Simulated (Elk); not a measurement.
Pb, 5 atoms in the cell. The cell holds a slab with vacuum, 5 atoms: a = 3.493 Å, b = 3.493 Å, c = 24.879 Å, α = 90.00°, β = 90.00°, γ = 90.00°.  The cell isn't the ideal one: the (1 0 0) slab of Pb, cut from the database cell, not relaxed.

```yaml
Program: Elk 11.2.3 (patched build)
Task: electrostatic potential
Functional: PBE
Potentials_or_basis: APW+lo light
rgkmax: 7
k_mesh: 5 × 5 × 1
Occupations: fermi-dirac, width 0.05 eV
Spin: no spin polarisation
tasks: "[0, 43, 33, 53]"
Muffin-tin_radii: Pb 2.8 bohr
gmaxvr: 20
lmaxo: 7
nempty: 8
epspot: 1e-05
epsengy: 1e-05
maxscl: 120
tshift: no
```

Potentials or basis: APW+lo light.

The run is started by

```bash
$ OMP_NUM_THREADS=8 elk
```

Hardware: 8 threads of Arm Neoverse V2, on a shared host.

Q: How long does it take, and how much memory?

A: It took 80 s on 8 threads of Arm Neoverse V2, on a shared host, peak memory 0.9 GiB. Counts: scf iterations 19, k points 6, basis 628.
